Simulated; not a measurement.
## NiH: changes ranked by their effect on the pressure

```xyz
2
Lattice="0.0000 1.8387 1.8387 1.8387 0.0000 1.8387 1.8387 1.8387 0.0000" Properties=species:S:1:pos:R:3 pbc="T T T"
Ni    0.0000    0.0000    0.0000
H     1.8387    1.8387    1.8387
```

Atoms are numbered in the order listed.

The conventional cell has a = 3.677 Å, b = 3.677 Å, c = 3.677 Å, α = 90.00°, β = 90.00°, γ = 90.00°. Ni (atom 1) has 6 H at 1.84 Å as nearest neighbours. Around H (atom 2) lie 6 Ni at 1.84 Å.

Structure from Materials Project entry mp-24719 (possibly hypothetical), not relaxed further.

Spin polarisation is left out, and whether a magnetic state lies lower isn't shown here.

Computed with an electronic-structure code, DFT, LDA, all-electron LAPW, scalar-relativistic.

Settings: a Γ-centred 15×15×15 k mesh, Fermi–Dirac smearing of 0.05 eV, basis error target 0.5 meV/atom, no spin polarisation.

In this reference run the pressure is -7.8 GPa (positive in compression). Each change below is made alone, on the same k mesh, with fractional coordinates held unless an atom is moved; x, y and z are the Cartesian axes.

(1) One change shifts the pressure by 0.0 GPa. Which?
A. no relativity
B. functional pbe
C. xy engineering shear strain of -1 %
D. volume scaled by 1.02
E. functional r2scan
F. functional pbesol

## Answers

(1) C. The others give: functional pbesol, +6.5 GPa; volume scaled by 1.02, -3.9 GPa; no relativity, +3.1 GPa; functional r2scan, +8.2 GPa; functional pbe, +15.7 GPa.

Cost: 7 timed runs behind this (inputs of 2 atoms) needed 12 to 44 s of wall time each (median 15 s), on one thread of Arm Neoverse V1 (where recorded). Launch command of the longest: `dft run input.yaml --threads 1 --pin off --max-ram 2048MiB --backend cpu --events-out ev --progress --plain --runs-dir out`. Some hosts were shared, and the program was a development build.
